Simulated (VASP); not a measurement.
Runs of VASP 6.6.1 on HfS2. Symmetry: P-3m1, No. 164, trigonal system. Conventional cell: a = 3.640 Å, b = 3.640 Å, c = 6.056 Å, α = 90.00°, β = 90.00°, γ = 120.00°. Hf (site symmetry -3m) is surrounded by 6 S at 2.54 Å. Around S (site symmetry 3m) lie 3 Hf at 2.54 Å. The cell is a database's computed one.

```tsv
task	level	cell	cutoff (eV)	smearing	gap on the mesh (eV)	pressure (GPa)	relaxed volume (Å³/atom)	largest force (eV/Å)
relaxation of cell and atoms	vdW-DF-cx	relaxed	600	fermi-dirac 0.05 eV	0.92	0.0	21.73	-
relaxation of cell and atoms	BEEF-vdW	relaxed	600	fermi-dirac 0.05 eV	1.36	0.0	24.16	-
relaxation of cell and atoms	optPBE-vdW	relaxed	600	fermi-dirac 0.05 eV	(a)	0.0	23.16	-
single point	PBE	as given	520	gaussian 0.013 eV	1.22	1.3	-	0.15
relaxation of cell and atoms	rev-vdW-DF2	relaxed	600	fermi-dirac 0.05 eV	0.96	0.0	(c)	-
relaxation of cell and atoms	optB88-vdW	relaxed	600	fermi-dirac 0.05 eV	1.05	0.0	(b)	-
relaxation of cell and atoms	vdW-DF	relaxed	600	fermi-dirac 0.05 eV	1.37	-0.1	24.40	0.01
relaxation of cell and atoms	optB86b-vdW	relaxed	600	fermi-dirac 0.05 eV	0.97	0.0	22.02	0.01
```

Alike in all rows: potentials or basis VASP PAW PBE potentials, release 64 (Hf_pv, S); no spin polarisation; k mesh 8 × 8 × 5.

Q: Fill in the values left out.

A: (a) 1.19; (b) 22.46; (c) 22.03.

Caveats: spin-orbit coupling is left out, which moves the levels of the heavy elements; an odd mesh through Γ misses points on the zone boundary, where band edges often lie; the PAW data sets were made with another functional, which shifts forces and pressure a little (some runs); this functional lacks dispersion, which binds the layers, so the pressure and a relaxed spacing across them are unreliable (some runs).

A k mesh can miss the band edges, and the runs leave out spin-orbit coupling on Hf.

Time and hardware: 8 timed runs behind this (inputs of 3 atoms) took 18 s to 13 min of wall time each (median 10 min), on one MPI rank of Intel Xeon 6975P-C (Granite Rapids). Among them: PBE single point, 18 s; rev-vdW-DF2 cell relaxation, 7.4 min; optB88-vdW cell relaxation, 9.9 min; optB86b-vdW cell relaxation, 10 min; BEEF-vdW cell relaxation, 13 min; vdW-DF-cx cell relaxation, 13 min. Launch command: `mpirun -np 1 vasp_std > vasp.out`. The times give a sense of scale, and aren't a controlled comparison. The hosts were shared, so the times are rough.
